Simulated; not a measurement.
## AgAu: equation of state with LDA

Crystal: AgAu.

```
Au Ag
1.0
     1.45759    0.84154    4.73064
    -1.45759    0.84154    4.73064
     0.00000   -1.68308    4.73064
Au Ag
1 1
Direct
  0.50000 0.50000 0.50000
  0.00000 0.00000 0.00000
```

The cell comes from a database or a generator and needn't be the stable form of this composition.

```json
{"Program": "unnamed code", "Task": "equation of state", "Functional": "LDA", "Potentials or basis": "built-in PAW", "Cutoff": "420 eV", "Density cutoff": "1680 eV", "k mesh": "11 × 11 × 11", "Occupations": "fermi-dirac, width 0.05 eV", "Spin": "no spin polarisation"}
```

```json
{
 "Equilibrium volume": "16.27 Å³/atom (rough: see the caveat)",
 "Bulk modulus at fixed shape and positions": "167 GPa (rough)"
}
```

Energy against volume, from the lowest point:
```csv
volume (Å³/atom),energy (meV/atom)
16.364,0.00
16.712,5.61
17.060,17.67
17.408,35.31
17.756,57.75
18.104,84.32
18.453,114.44
```

All runs of the series together: 34 s on 2 threads of AMD EPYC 7R43 64-Core Processor (Zen 3) (shared host).

Caveat: the minimum lies near or beyond the end of the volumes run; the cell was scaled at fixed shape and fractional positions, which overstates the stiffness of a crystal with free parameters, most of all of layers and chains. Spin-orbit coupling is left out, which matters for the levels of Au.
